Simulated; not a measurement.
## Candidate structures of Sb

Theory: DFT, r2SCAN, all-electron LAPW, scalar-relativistic.

Each cell is taken as listed (from a database or a relaxation; residual pressures are under 0.6 GPa and forces under 0.08 eV/Å), on meshes of about 0.2 Å⁻¹ spacing; energies are extrapolated to zero smearing, with no zero-point or thermal terms. Other structures, the observed one among them, may be missing from this set and lie lower. No run is spin-polarised.

Spin–orbit coupling is left out, though it moves levels of the heavy atoms by tenths of an eV or more.

Q: Order the structures by energy per atom, lowest first, and give the differences.
A.
Space group R-3m:H (No. 166). a = 4.354 Å, b = 4.354 Å, c = 11.490 Å, α = 90.00°, β = 90.00°, γ = 120.00°
| atom | site | symmetry | x | y | z |
| --- | --- | --- | --- | --- | --- |
| Sb | 6c | 3m | 0.3333 | 0.6667 | 0.9349 |
(MP-relaxed cell mp-104; 11×11×11 mesh on the primitive cell, smearing 0.05 eV, P = 0.0 GPa)
B.
Space group Pm-3m (No. 221). a = 3.083 Å, b = 3.083 Å, c = 3.083 Å, α = 90.00°, β = 90.00°, γ = 90.00°
```csv
atom,site,symmetry,x,y,z
Sb,1a,m-3m,0.0000,0.0000,0.0000
```
(MP-relaxed cell mp-133; 12×12×12 mesh on the primitive cell, smearing 0.05 eV, P = 0.2 GPa)

A: A (0 meV/atom), B (79 meV/atom).

Of two timed runs behind this, the shorter took 5.9 s of wall time and the longer 37 s, on one thread of Intel Xeon 6975P-C (Granite Rapids), where recorded. Some hosts were shared with other jobs. The program was a development build.
